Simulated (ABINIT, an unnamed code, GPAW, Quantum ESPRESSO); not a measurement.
In2Au: programs and potentials compared

```
CELL_PARAMETERS angstrom
0.00000 3.25100 3.25100
3.25100 0.00000 3.25100
3.25100 3.25100 0.00000
ATOMIC_POSITIONS crystal
Au 0.00000 0.00000 0.00000
In 0.75000 0.75000 0.75000
In 0.25000 0.25000 0.25000
```

Alike in all runs: task single point; functional PBEsol; k mesh 7 × 7 × 7; occupations fermi-dirac, width 0.05 eV; no spin polarisation; no spin-orbit coupling. Pressure is positive in compression and, in plane waves, holds the error of the finite cutoff.

```json
{"program and potentials": "unnamed code, all-electron LAPW, scalar-relativistic", "plane-wave cutoff (eV)": "-", "notes": "-", "pressure (GPa)": "1.50"}
{"program and potentials": "ABINIT, PseudoDojo NC SR PBEsol v0.4.1 standard", "plane-wave cutoff (eV)": "1034", "notes": "15 valence electrons an atom on average", "pressure (GPa)": "1.65"}
{"program and potentials": "Quantum ESPRESSO, GBRV 1.5 PBEsol", "plane-wave cutoff (eV)": "762", "notes": "12.33 valence electrons an atom on average", "pressure (GPa)": "1.11"}
{"program and potentials": "GPAW, PAW data sets generated for this functional", "plane-wave cutoff (eV)": "600", "notes": "12.33 valence electrons an atom on average", "pressure (GPa)": "1.11"}
```

The pressure spans 1.11 (Quantum ESPRESSO, GBRV 1.5 PBEsol) to 1.65 GPa (ABINIT, PseudoDojo NC SR PBEsol v0.4.1 standard), with all-electron results at 1.50.

Differences between rows come from potentials, basis sets and numerical settings, since the functional is the same but for its coding. Runs on potential files found faulty are left out.

Wall time of the runs with 3 atoms in the input: PBEsol single point in the unnamed code, 11 s on 2 threads. They ran on various Arm Neoverse and Intel Xeon processors. The hosts were shared with other jobs. The unnamed code was a development build. The version of Quantum ESPRESSO was 7.5.
